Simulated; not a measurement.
Input and command of a plane-wave DFT calculation:

```yaml
crystal:
  lattice:
    - [2.8640940531, 0.0, 0.0]
    - [-1.4320470266, 2.4803782088, 0.0]
    - [0.0, 0.0, 11.3934053828]
  atoms:
    - { symbol: Cr, position: [0.3333333333, 0.6666666667, 0.0684708094] }
    - { symbol: Cr, position: [0.6666666667, 0.3333333333, 0.5684708094] }
    - { symbol: Cr, position: [0.6666666667, 0.3333333333, 0.9315291906] }
    - { symbol: Cr, position: [0.3333333333, 0.6666666667, 0.4315291906] }
    - { symbol: Ga, position: [0.3333333333, 0.6666666667, 0.75] }
    - { symbol: Ga, position: [0.6666666667, 0.3333333333, 0.25] }
    - { symbol: C, position: [0.0, 0.0, 0.5] }
    - { symbol: C, position: [0.0, 0.0, 0.0] }
basis:
  ecutwfc: 420
kpoints:
  mp_grid: { grid: [12, 12, 4] }
hamiltonian:
  xc: pbe
scf:
  occupations: { method: gaussian, width: 0.1 }
output:
  forces: true
  stress: true
  eigenvalues: true
  write_density: true
  write_potential: true
  elf: true
  volumetric_format: npy
```

```bash
dft run input.yaml --threads 1 --pin off --max-ram 2560MiB --backend cpu --events-out ev --progress --plain --runs-dir out
```

Processor: Intel(R) Xeon(R) Processor @ 2.50GHz (Skylake/Cascade Lake), 1 thread, on a host shared with other jobs.

**Question.** How long does it run, and how much memory does it take?

**Answer.** About 41 s on 1 thread of Intel(R) Xeon(R) Processor @ 2.50GHz (Skylake/Cascade Lake) (shared host), peak memory 0.51 GiB. It solves 54 bands at 57 k points (the mesh reduced by the symmetry that the task leaves, which can be less than the crystal's) with about 1587 plane waves, in 8 SCF iterations.
